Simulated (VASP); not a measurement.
# Self-consistent run: too many one-centre terms cut

LMAXPAW = -1 leaves out the one-centre corrections inside the PAW spheres.

Each of these inputs has this fault, where another one for the same material works. The last column compares the two results.

| Material | What happens |
|---|---|
| Ni, Fm-3m (no. 225) | pressure 9.47 in place of 7.42 GPa; energy higher by 2.5 meV/atom |
| Fe, Im-3m (no. 229) | energy lower by 1039.5 meV/atom; pressure 10.03 in place of -9.75 GPa |
| Pt, Fm-3m (no. 225) | energy higher by 67.3 meV/atom; pressure 10.19 in place of 9.52 GPa |
| TaS₂, P1 (no. 1) | energy higher by 15.0 meV/atom; forces off by up to 0.0596 eV/Å |
| BN, P1 (no. 1) | energy lower by 30.3 meV/atom; pressure 2.81 in place of 4.41 GPa |
| C, P-1 (no. 2) | energy lower by 15.5 meV/atom; pressure 1.09 in place of 2.50 GPa |
| AgBr, P1 (no. 1) | little changes: energy within 1 meV/atom; forces within 0.005 eV/Å |
| Al, Fm-3m (no. 225) | little changes: energy within 1 meV/atom; forces within 0.005 eV/Å |

The input for Ni that works:

INCAR:
```
PREC = Accurate
ENCUT = 520
EDIFF = 1E-7
ISMEAR = 1
SIGMA = 0.1
LREAL = F
LASPH = T
ALGO = Normal
NELM = 100
ISIF = 2
LWAVE = F
LCHARG = F
ISPIN = 2
MAGMOM = 1
LORBIT = 11
LMAXMIX = 4
```

KPOINTS:
```
k-points
0
Gamma
  11 11 11
```

POSCAR:
```
Ni
1.0
    0.0000000000      1.7375729330      1.7375729330
    1.7375729330      0.0000000000      1.7375729330
    1.7375729330      1.7375729330      0.0000000000
Ni
1
Direct
    0.0000000000      0.0000000000      0.0000000000
```

Commands:
```
cat potpaw_PBE.64/Ni/POTCAR > POTCAR
mpirun -np 1 vasp_std > vasp.out
```

Changes against the working input:
```
- LASPH = True
+ LASPH = False
+ LMAXPAW = -1
```

The working inputs serve as the yardstick here. Their own meshes and cutoffs needn't be converged.

Wall times: PBE single point (16 runs), 1.9 s to 3.8 min each; PBE relaxation (8 runs), 21 s to 34 min each. They ran on one MPI rank of various AMD EPYC and Intel Xeon processors. This isn't a like-for-like benchmark. The hosts were shared, so the times are rough.
